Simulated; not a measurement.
**S on an O site in SrTiO3, calculated**

All numbers are calculated (PBEsol, no spin polarisation, no spin-orbit coupling; PAW set soft_2, 420 eV, k-mesh 3×3×3), not measured.

The relaxed host crystal (Kohn–Sham gap 1.85 eV):

```
Sr Ti O
1.0
     3.89114    0.00000    0.00000
     0.00000    3.89114    0.00000
     0.00000    0.00000    3.89114
Sr Ti O
1 1 3
Direct
  0.00000 0.00000 0.00000
  0.50000 0.50000 0.50000
  0.50000 0.00000 0.50000
  0.50000 0.50000 0.00000
  0.00000 0.50000 0.50000
```

Supercell of 35 atoms, rows of the matrix [[-1,1,-1],[2,1,0],[0,-2,-1]] times the cell vectors; S on an O site at (0.500, 0.000, 0.500) in fractions of the cell above. Atoms are relaxed at the host's cell.

Distances from the S atom (Å), by shell of the perfect crystal:

```
shell  perfect crystal    relaxed, charge 0
 2 Ti             1.95                 2.23
  4 O             2.75  2.91 (2.86 to 2.93)
 4 Sr             2.75  2.85 (2.83 to 2.86)
  4 O             2.75  2.91 (2.86 to 2.93)
```

| charge | gap of the cell on the mesh (eV) | carriers |
| --- | --- | --- |
| 0 | 1.69 | none in the bands |

On this mesh the host's own supercell has a gap of 1.91 eV.

Formation energy of the neutral defect: 4.58 eV, taking atoms from and to the elements' standard states (no corrections for gases), so it belongs to those chemical potentials alone.

Caveats: semilocal functionals make gaps too small, which shifts levels too; small supercell, so energies and levels can be off by tenths of an eV; the atoms kept the symmetry of the start, so a distorted state could lie lower.

Sulfur replaces oxygen isovalently, so the neutral cell keeps filled valence states and has no carriers in the bands. The misfit is one of size: sulfide is much larger than oxide, and the two Ti neighbours are pushed out from 1.95 to 2.23 Å, with the O and Sr shells following less strongly. Even so, the Ti–S contacts remain short for such a bond, which suggests that the surrounding lattice holds the sulfur under compression.

On the same mesh the gap falls from 1.91 to 1.69 eV. The probable reason is that S 3p states lie above O 2p, sulfur being less electronegative, though the local strain on the Ti 3d states may contribute. The formation energy of 4.58 eV fits the loss of strong metal–oxygen bonding plus the elastic cost. It refers to oxygen-rich conditions, and a lower oxygen chemical potential would make substitution easier. The gap alone doesn't show whether sulfur forms a separate occupied level or merges with the valence band.

Cost: 4 of the runs behind this (inputs of 5 to 35 atoms) took 1.3 s to 1.8 min of wall time each, on 8 threads of Arm Neoverse V1. For example: PBEsol cell relaxation (5 atoms), 2.8 s; PBEsol single point (35 atoms), 8.4 s; PBEsol relaxation (35 atoms), 1.8 min. Launch command: `dft run input.yaml --threads 8 --pin off --max-ram 16384MiB --backend cpu --events-out ev --progress --plain --runs-dir out`. This isn't a like-for-like benchmark. The machines were shared, so the times are rough. The program was a development build.
